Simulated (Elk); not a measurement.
Method: DFT, PBE, all-electron APW+lo, Dirac cores, scalar-relativistic bands (Elk 11.2.3 with local patches).

Fixed geometries (conventional cell, sites, source; prototypes and MP cells may be hypothetical) and settings:

CsBr: Fm-3m, a = 7.32 Å, b = 7.32 Å, c = 7.32 Å, α = 90.00°, β = 90.00°, γ = 90.00°; Cs 4a (0.000 0.000 0.000), Br 4b (0.500 0.000 0.000); MP-relaxed cell mp-571222; 7×7×7 k mesh, smearing 0.027 eV, no spin
CsI: Fm-3m, a = 7.81 Å, b = 7.81 Å, c = 7.81 Å, α = 90.00°, β = 90.00°, γ = 90.00°; Cs 4a (0.000 0.000 0.000), I 4b (0.500 0.000 0.000); MP-relaxed cell mp-614603; 6×6×6 k mesh, smearing 0.014 eV, no spin
CsCl: Fm-3m, a = 7.02 Å, b = 7.02 Å, c = 7.02 Å, α = 90.00°, β = 90.00°, γ = 90.00°; Cs 4a (0.000 0.000 0.000), Cl 4b (0.500 0.000 0.000); COD 9008620, reported; 7×7×7 k mesh, smearing 0.027 eV, no spin
CsH: Fm-3m, a = 6.38 Å, b = 6.38 Å, c = 6.38 Å, α = 90.00°, β = 90.00°, γ = 90.00°; Cs 4a (0.000 0.000 0.000), H 4b (0.500 0.000 0.000); COD 9008622, reported; 8×8×8 k mesh, smearing 0.027 eV, no spin

Spin–orbit coupling is left out, though it moves levels of the heavy atoms by tenths of an eV or more.

The table gives the Cs 3s Kohn–Sham level below the valence-band top.

| compound | level | sphere charge |
| --- | --- | --- |
| CsBr (Fm-3m) | 1158.86 eV | 53.02 e in 2.80 bohr |
| CsI (Fm-3m) | 1159.47 eV | 53.01 e in 2.80 bohr |
| CsCl (Fm-3m) | 1158.41 eV | 53.03 e in 2.80 bohr |
| CsH (Fm-3m) | 1160.85 eV | 53.03 e in 2.80 bohr |

Time and hardware: 4 timed runs behind this (inputs of 2 atoms) took 34 to 58 s of wall time each, on one thread (processor not recorded).
